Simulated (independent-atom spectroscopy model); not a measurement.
Electron backscattering and penetration of GeS₂

Material: GeS₂, density 3.308 g/cm³ (from a cell in the Crystallography Open Database). Monte Carlo simulation with 6000 electron tracks, free-atom Dirac elastic cross sections and the Joy-Luo stopping power; no straggling, secondaries or channelling.

Beam tilt 30° from the normal.

| beam (keV) | backscatter coefficient | mean exit energy / beam energy | depth holding 99 % of tracks (nm) | median deposition depth (nm) | radius holding 90 % of exits (nm) |
| --- | --- | --- | --- | --- | --- |
| 3 | 0.31 | 0.68 | 120 | 37 | 70 |
| 20 | 0.30 | 0.68 | 2600 | 820 | 1600 |
| 30 | 0.31 | 0.68 | 5200 | 1700 | 3200 |

Run: 1.7 s of CPU time on 1 thread of Intel(R) Xeon(R) Processor @ 2.60GHz (shared host), peak memory 0.87 GiB.
